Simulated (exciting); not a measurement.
# LaSe (Pm-3m) in exciting: settings compared

The runs below take LaSe through single point, with PBE, RPBE.

All numbers are computed with exciting sodium; they aren't measurements. Logs are shortened: lines on timing, memory, paths and dates and some standing lists are left out, and cuts for length are marked.

## 1. The crystal as given

Symmetry: Pm-3m, No. 221, cubic system. The conventional cell has a = 3.714 Å, b = 3.714 Å, c = 3.714 Å, α = 90.00°, β = 90.00°, γ = 90.00°. Around La (site symmetry m-3m) lie 8 Se at 3.22 Å. Se (site symmetry m-3m) has 8 La at 3.22 Å as nearest neighbours.

The cell comes from a database or a generator and needn't be the stable form of this composition.

## 2. Single point, PBE

Contents of input.xml:

```xml
<input>
  <title>LaSe</title>
  <structure speciespath="./" tshift="false">
    <crystal scale="1">
      <basevect>7.017645362436 0.000000000000 0.000000000000</basevect>
      <basevect>0.000000000000 7.017645362436 0.000000000000</basevect>
      <basevect>0.000000000000 0.000000000000 7.017645362436</basevect>
    </crystal>
    <species speciesfile="La.xml" rmt="2.3">
      <atom coord="0.000000000000 0.000000000000 0.000000000000"/>
    </species>
    <species speciesfile="Se.xml" rmt="2">
      <atom coord="0.500000000000 0.500000000000 0.500000000000"/>
    </species>
  </structure>
  <groundstate do="fromscratch" ngridk="7 7 7" rgkmax="9" gmaxvr="14" lmaxapw="10" lmaxmat="10" lmaxvr="8" xctype="GGA_PBE" stype="Gaussian" swidth="0.00367493" nempty="16" ValenceRelativity="iora*" epsengy="1e-05" epspot="1e-05" maxscl="60" tforce="true" outputlevel="low"/>
</input>
```

Potentials or basis: all-electron LAPW+lo, shipped species files, valence relativity iora*.

Launch:

```console
OMP_NUM_THREADS=1 exciting_smp
```

INFO.OUT:

```text
================================================================================
EXCITING SODIUM started
[... 10 lines left out ...]

 Lattice vectors (cartesian) :
      7.0176453624      0.0000000000      0.0000000000
      0.0000000000      7.0176453624      0.0000000000
      0.0000000000      0.0000000000      7.0176453624

 Reciprocal lattice vectors (cartesian) :
      0.8953409559      0.0000000000      0.0000000000
      0.0000000000      0.8953409559      0.0000000000
      0.0000000000      0.0000000000      0.8953409559

 Unit cell volume                           :     345.6004123073
 Brillouin zone volume                      :       0.7177370298

 Species :    1 (La)
     parameters loaded from                 :    La.xml
     name                                   :    lanthanum

     atomic positions (lattice) :
       1 :   0.00000000  0.00000000  0.00000000

 Species :    2 (Se)
     parameters loaded from                 :    Se.xml
     name                                   :    selenium

     atomic positions (lattice) :
       1 :   0.50000000  0.50000000  0.50000000

 Total number of atoms per unit cell        :       2

 Spin treatment                             :    spin-unpolarised

 Number of Bravais lattice symmetries       :      48
 Number of crystal symmetries               :      48

 k-point grid                               :       7    7    7
 Total number of k-points                   :      20
 k-point set is reduced with crystal symmetries

 R^MT_min * |G+k|_max (rgkmax)              :       9.00000000

 G-vector grid sizes                        :      32    32    32
 Total number of G-vectors                  :   15967

 Total nuclear charge                       :     -91.00000000
 Total electronic charge                    :      91.00000000

 Number of empty states                     :      16
 Total number of valence states             :      30

 Exchange-correlation type                  :      20
     Perdew-Burke-Ernzerhof, Phys. Rev. Lett. 77, 3865 (1996)
     Generalised gradient approximation (GGA)

 Smearing scheme                            :    Gaussian
 Smearing width                             :       0.00367493

++++++++++++++++++++++++++++++++++++++++++++++++++++++++++++++++++++++++++++++++
+ Ending initialization                                                        +
++++++++++++++++++++++++++++++++++++++++++++++++++++++++++++++++++++++++++++++++

********************************************************************************
* Groundstate module started                                                   *
********************************************************************************
 Output level for this task is set to low

++++++++++++++++++++++++++++++++++++++++++++++++++++++++++++++++++++++++++++++++
[... 5 lines left out ...]
+ SCF iteration number :    1                                                  +
++++++++++++++++++++++++++++++++++++++++++++++++++++++++++++++++++++++++++++++++
 Total energy                               :    -10929.66778770
 _______________________________________________________________
 Fermi energy                               :         0.38441582
 DOS at Fermi energy (states/Ha/cell)       :        70.91684956
 Electron charge: Core leakage              :         0.00405807

++++++++++++++++++++++++++++++++++++++++++++++++++++++++++++++++++++++++++++++++
+ SCF iteration number :    2                                                  +
++++++++++++++++++++++++++++++++++++++++++++++++++++++++++++++++++++++++++++++++
 Total energy                               :    -10929.33951929
 _______________________________________________________________
 Fermi energy                               :         0.38597884
 DOS at Fermi energy (states/Ha/cell)       :        71.65911413
 Electron charge: Core leakage              :         0.00406071

 RMS change in effective potential (target) :  0.440552E-01  ( 0.100000E-04)
 Absolute change in total energy   (target) :  0.328268      ( 0.100000E-04)
 Charge distance                   (target) :  0.582781E-03  ( 0.100000E-04)
 Abs. change in max-nonIBS-force   (target) :   0.00000      ( 0.500000E-04)

++++++++++++++++++++++++++++++++++++++++++++++++++++++++++++++++++++++++++++++++
+ SCF iteration number :    3                                                  +
++++++++++++++++++++++++++++++++++++++++++++++++++++++++++++++++++++++++++++++++
 Total energy                               :    -10928.93138758
 _______________________________________________________________
 Fermi energy                               :         0.38774320
 DOS at Fermi energy (states/Ha/cell)       :        71.97080233
 Electron charge: Core leakage              :         0.00406496

 RMS change in effective potential (target) :  0.324294E-01  ( 0.100000E-04)
 Absolute change in total energy   (target) :  0.408132      ( 0.100000E-04)
 Charge distance                   (target) :  0.268769E-03  ( 0.100000E-04)
 Abs. change in max-nonIBS-force   (target) :   0.00000      ( 0.500000E-04)

++++++++++++++++++++++++++++++++++++++++++++++++++++++++++++++++++++++++++++++++
+ SCF iteration number :    4                                                  +
++++++++++++++++++++++++++++++++++++++++++++++++++++++++++++++++++++++++++++++++
 Total energy                               :    -10928.44595915
 _______________________________________________________________
 Fermi energy                               :         0.39507690
 DOS at Fermi energy (states/Ha/cell)       :        71.29152306
 Electron charge: Core leakage              :         0.00406768
[... 127 lines left out ...]
 RMS change in effective potential (target) :  0.112022E-07  ( 0.100000E-04)
 Absolute change in total energy   (target) :  0.144676E-04  ( 0.100000E-04)
 Charge distance                   (target) :  0.132496E-07  ( 0.100000E-04)
 Abs. change in max-nonIBS-force   (target) :   0.00000      ( 0.500000E-04)

++++++++++++++++++++++++++++++++++++++++++++++++++++++++++++++++++++++++++++++++
+ SCF iteration number :   14                                                  +
++++++++++++++++++++++++++++++++++++++++++++++++++++++++++++++++++++++++++++++++
 Total energy                               :    -10928.02786255
 _______________________________________________________________
 Fermi energy                               :         0.39405518
 DOS at Fermi energy (states/Ha/cell)       :        71.99978475
 Electron charge: Core leakage              :         0.00407197

 RMS change in effective potential (target) :  0.138160E-08  ( 0.100000E-04)
 Absolute change in total energy   (target) :  0.109159E-06  ( 0.100000E-04)
 Charge distance                   (target) :  0.201180E-08  ( 0.100000E-04)
 Abs. change in max-nonIBS-force   (target) :   0.00000      ( 0.500000E-04)

++++++++++++++++++++++++++++++++++++++++++++++++++++++++++++++++++++++++++++++++
+ SCF iteration number :   15                                                  +
++++++++++++++++++++++++++++++++++++++++++++++++++++++++++++++++++++++++++++++++
 Total energy                               :    -10928.02786281
 _______________________________________________________________
 Fermi energy                               :         0.39405518
 DOS at Fermi energy (states/Ha/cell)       :        71.99978570
 Electron charge: Core leakage              :         0.00407197

 RMS change in effective potential (target) :  0.197661E-08  ( 0.100000E-04)
 Absolute change in total energy   (target) :  0.260279E-06  ( 0.100000E-04)
 Charge distance                   (target) :  0.304072E-09  ( 0.100000E-04)
 Abs. change in max-nonIBS-force   (target) :   0.00000      ( 0.500000E-04)

++++++++++++++++++++++++++++++++++++++++++++++++++++++++++++++++++++++++++++++++
| Convergency criteria checked for the last 2 iterations                       +
| Convergence targets achieved. Performing final SCF iteration                 +
++++++++++++++++++++++++++++++++++++++++++++++++++++++++++++++++++++++++++++++++
 Total energy                               :    -10928.02786220
 _______________________________________________________________
 Fermi energy                               :         0.39405518
 DOS at Fermi energy (states/Ha/cell)       :        71.99978364
 Electron charge: Core leakage              :         0.00407197

++++++++++++++++++++++++++++++++++++++++++++++++++++++++++++++++++++++++++++++++
+ Self-consistent loop stopped                                                 +
++++++++++++++++++++++++++++++++++++++++++++++++++++++++++++++++++++++++++++++++
 STATE.OUT is written

--------------------------------------------------------------------------------
- Writing atomic positions and forces                                          -
--------------------------------------------------------------------------------

 Atomic positions (lattice) :
 atom     1  La  :     0.00000000    0.00000000    0.00000000
 atom     2  Se  :     0.50000000    0.50000000    0.50000000

 Total atomic forces including IBS (cartesian) :
 atom     1  La  :     0.00000000    0.00000000    0.00000000
 atom     2  Se  :    -0.00000000    0.00000000    0.00000000

 Atomic force components including IBS (cartesian) :
 atom     1  La  :     0.00000000    0.00000000   -0.00000000   HF force
                 :     0.00000000    0.00000000    0.00000000   core correction
                 :     0.00000000   -0.00000000    0.00000000   IBS correction
 atom     2  Se  :    -0.00000000   -0.00000000    0.00000000   HF force
                 :    -0.00000000    0.00000000   -0.00000000   core correction
                 :     0.00000000    0.00000000   -0.00000000   IBS correction

********************************************************************************
* Groundstate module stopped                                                   *
********************************************************************************

--------------------------------------------------------------------------------
- CAUTION! Warnings have been written in file WARNING.OUT !                    -
--------------------------------------------------------------------------------
================================================================================
| EXCITING SODIUM stopped                                                      =
================================================================================
```

Run time: 2.7 min. Hardware: 1 thread of Arm Neoverse V1, shared host; peak memory 0.14 GiB.

Results:

```yaml
Free_energy: -297366.8003 eV
Band_gap_on_the_k_mesh: none (metal or under the smearing width)
Density_of_states_at_the_Fermi_level: 2.65 states/eV per cell
```

Levels at points of the mesh, in eV from the Fermi level:
```csv
k point,band 10,band 11,band 12,band 13,band 14,band 15,band 16,band 17,band 18,band 19
"(0.00, 0.00, 0.00)",-14.02,-2.08,-2.08,-2.08,-1.44,-1.44,1.56,1.56,1.56,1.82
```

Caveat: the log's total energy holds no entropy term; the free energy is that total less TS from the occupations.

## 3. Single point, PBE

Edit input.xml of step 2 so:

```diff
@@ -15,3 +15,3 @@
   </structure>
-  <groundstate do="fromscratch" ngridk="7 7 7" rgkmax="9" gmaxvr="14" lmaxapw="10" lmaxmat="10" lmaxvr="8" xctype="GGA_PBE" stype="Gaussian" swidth="0.00367493" nempty="16" ValenceRelativity="iora*" epsengy="1e-05" epspot="1e-05" maxscl="60" tforce="true" outputlevel="low"/>
+  <groundstate do="fromscratch" ngridk="7 7 7" rgkmax="9" gmaxvr="14" lmaxapw="10" lmaxmat="10" lmaxvr="8" xctype="GGA_PBE" stype="Gaussian" swidth="0.00183747" nempty="16" ValenceRelativity="iora*" epsengy="1e-05" epspot="1e-05" maxscl="60" tforce="true" outputlevel="normal"/>
 </input>
```

Potentials or basis: all-electron LAPW+lo, shipped species files, valence relativity iora*.

Launch:

```console
OMP_NUM_THREADS=1 exciting_smp
```

It took 2.5 min on 1 thread of Arm Neoverse V1, shared host; peak memory 0.14 GiB.

It converged, with:

```
Free energy                                       : -297366.7951 eV
Band gap on the k mesh                            : none (metal or under the smearing width)
All electrons inside the program's atomic spheres : La 53.29; Se 31.26 (radii La 2.3, Se 2.0 bohr)
```

Levels at points of the mesh, in eV from the Fermi level:
```tsv
k point	band 11	band 12	band 13	band 14	band 15	band 16	band 17	band 18
(0.00, 0.00, 0.00)	-2.09	-2.09	-2.09	-1.45	-1.45	1.55	1.55	1.55
```

Caveat: the log's total energy holds no entropy term; the free energy is that total less TS from the occupations. Spin-orbit coupling is left out, which matters for the levels of La.

## 4. Single point, RPBE

Edit input.xml of step 3 so:

```diff
@@ -15,3 +15,5 @@
   </structure>
-  <groundstate do="fromscratch" ngridk="7 7 7" rgkmax="9" gmaxvr="14" lmaxapw="10" lmaxmat="10" lmaxvr="8" xctype="GGA_PBE" stype="Gaussian" swidth="0.00183747" nempty="16" ValenceRelativity="iora*" epsengy="1e-05" epspot="1e-05" maxscl="60" tforce="true" outputlevel="normal"/>
+  <groundstate do="fromscratch" ngridk="7 7 7" rgkmax="9" gmaxvr="14" lmaxapw="10" lmaxmat="10" lmaxvr="8" stype="Gaussian" swidth="0.00367493" nempty="16" ValenceRelativity="iora*" epsengy="1e-05" epspot="1e-05" maxscl="60" tforce="true" outputlevel="high">
+    <libxc exchange="XC_GGA_X_RPBE" correlation="XC_GGA_C_PBE"/>
+  </groundstate>
 </input>
```

Launch:

```console
OMP_NUM_THREADS=1 exciting_smp
```

Run time: 2.9 min. Hardware: 1 thread of Arm Neoverse V1, shared host; peak memory 0.14 GiB.

It converged, with:

```yaml
Free_energy: -297382.3758 eV
Band_gap_on_the_k_mesh: none (metal or under the smearing width)
All_electrons_inside_the_program's_atomic_spheres: La 53.30; Se 31.26 (radii La 2.3, Se 2.0 bohr)
Density_of_states_at_the_Fermi_level: 2.61 states/eV per cell
```

Levels at points of the mesh, in eV from the Fermi level:
```
           k point  band 12  band 13  band 14  band 15  band 16  band 17
(0.00, 0.00, 0.00)    -2.11    -2.11    -1.44    -1.44     1.56     1.56
```

Caveat: the log's total energy holds no entropy term; the free energy is that total less TS from the occupations.

## 5. Overview

```tsv
level	smearing	outputlevel	gap on the mesh (eV)
PBE	gaussian 0.1 eV	low	none
PBE	gaussian 0.05 eV	normal	none
RPBE	gaussian 0.1 eV	high	none
```

Alike in all rows: task single point; potentials or basis all-electron LAPW+lo, shipped species files, valence relativity iora*; no spin polarisation; cell as given; k mesh 7 × 7 × 7; rgkmax 9.

Every run on the cell as given and a fine mesh finds a metal.

Caveats: the free energy is that total less TS from the occupations.

Compare energies only between runs with the same functional and basis.
